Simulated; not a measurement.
# LaLu3Cl4O4: what a change of scf.n_extra_bands, hamiltonian.xc does

All numbers are calculated (PBE, no spin polarisation, no spin-orbit coupling; PAW set soft_2, 420 eV, k-mesh 6×4×4), not measured. These are the settings of the reference run.

Cell:

```
Cl Lu La O
1.0
     3.83626    0.00000    0.00000
     0.00000    3.84900    7.47439
     0.00000   -3.84900    7.47439
Cl Lu La O
4 3 1 4
Direct
  0.00000 0.06915 0.06915
  0.00000 0.58151 0.58151
  0.50000 0.19770 0.64762
  0.50000 0.64762 0.19770
  0.00000 0.31834 0.31834
  0.50000 0.43091 0.92153
  0.50000 0.92153 0.43091
  0.00000 0.84221 0.84221
  0.50000 0.75201 0.75201
  0.50000 0.24383 0.24383
  0.00000 0.00174 0.49345
  0.00000 0.49345 0.00174
```

The reference run of this cell is solved again as a single point with these keys changed:

| key | reference run | changed run |
| --- | --- | --- |
| scf.n_extra_bands | not typed | 4 |
| hamiltonian.xc | pbe | pbesol |

Task: Does this change matter?

Result: 

```
            quantity  reference run  changed run
      pressure (GPa)            0.0         -4.2
largest force (eV/Å)           0.00         0.34
gap on the mesh (eV)           4.27         4.21
```

The Hamiltonian isn't the same, so energies aren't compared. It took 11 iterations from the trained starting density.

Caveats: a single point, atoms not relaxed again; semilocal functionals make gaps too small and can close them.

Of two timed runs behind this (inputs of 12 atoms), the shorter took 17 s of wall time and the longer 2.8 min, on 8 threads of Arm Neoverse N1. Of these: PBE cell relaxation, 2.8 min. Launch command: `dft run input.yaml --threads 8 --pin off --max-ram 14336MiB --backend cpu --events-out ev --progress --plain --runs-dir out`. The hosts were shared, and the program was a development build.
